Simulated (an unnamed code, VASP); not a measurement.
**Two plane-wave programs on MgGe**

```
Mg Ge
1.0
     1.71370    0.98940    4.37121
    -1.71370    0.98940    4.37121
     0.00000   -1.97881    4.37121
Mg Ge
1 1
Direct
  0.00000 0.00000 0.00000
  0.50000 0.50000 0.50000
```

Alike in both runs: task single point; functional PBEsol; k mesh 6 × 6 × 6; occupations gaussian, width 0.1 eV; no spin polarisation.

```csv
,VASP,unnamed code
version,VASP 6.6.1,unnamed code
potentials or method,"VASP PAW PBE potentials, release 64 (Mg, Ge_d)","scalar-relativistic, plane waves, PAW"
plane-wave cutoff (eV),520,420
valence electrons in the cell,16,24
```

|  | VASP | unnamed code | unnamed code less VASP |
| --- | --- | --- | --- |
| gap on the k mesh at the Fermi level (eV) | none | none | - |
| pressure (GPa) | -5.9 | -5.8 | +0.09 |
| largest component of the traceless stress (GPa) | 2.54 | 2.52 | -0.029 |

A gap of «none» marks a metal or a gap that the smearing closes. The two sets of potentials don't hold the same shells in valence.

Caveats: the k mesh is coarse (spacing up to 0.36 Å⁻¹), so the values aren't converged; the PAW data sets were made with another functional, which shifts forces and pressure a little (VASP).

Time and hardware:

|  | VASP | unnamed code |
| --- | --- | --- |
| wall time | not given | 1.5 s |
| run on | 1 core | 1 thread |
| processor | Intel Xeon 6975P-C (Granite Rapids) | not recorded |
| launch command | `mpirun -np 1 vasp_std > vasp.out` | `dft run input.yaml --threads 1 --pin off --max-ram 1331MiB --backend cpu --events-out ev --progress --plain --runs-dir out` |

Each time is that of a single run on a shared host, so it is rough. A run may also have computed things that aren't shown. The unnamed code was a development build. These times show the scale of the cost.
